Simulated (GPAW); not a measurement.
PrO: equation of state with PBE

The system is PrO.

```
CELL_PARAMETERS angstrom
0.00000 2.53937 2.53937
2.53937 0.00000 2.53937
2.53937 2.53937 0.00000
ATOMIC_POSITIONS crystal
Pr 0.00000 0.00000 0.00000
O 0.50000 0.50000 0.50000
```

The cell comes from a database or a generator and needn't be the stable form of this composition.

```yaml
Program: GPAW 26.7.0
Task: equation of state
Functional: PBE
Potentials_or_basis: GPAW PAW data sets (gpaw-data 1.2.1)
Cutoff: 800 eV
Basis: pw
k_mesh: 9 × 9 × 9
Occupations: fermi-dirac, width 0.05 eV
Spin: collinear spin, ferromagnetic start
Starting_moments: "[2.0, 0.0] μB"
```

| Property | Result |
| --- | --- |
| Equilibrium volume | 15.68 Å³/atom |
| Bulk modulus | 123 GPa |
| Pressure derivative of the bulk modulus | 5.3 |

Energy against volume, from the lowest point:
```csv
volume (Å³/atom),energy (meV/atom)
15.392,2.04
15.720,0.00
16.047,3.18
16.375,10.88
16.702,22.60
17.030,37.74
17.357,56.00
```

Wall time 8.5 min on 1 thread of Intel(R) Xeon(R) Platinum 8488C (Sapphire Rapids), with other jobs on the host, peak memory 0.48 GiB.

Caveat: one-centre terms of the f shell are cut off; the magnetic or orbital state may not be the lowest; without U or exact exchange the f levels are misplaced, which can close gaps and shift moments and volumes. The state reached can hang on the start; a lower one may exist.
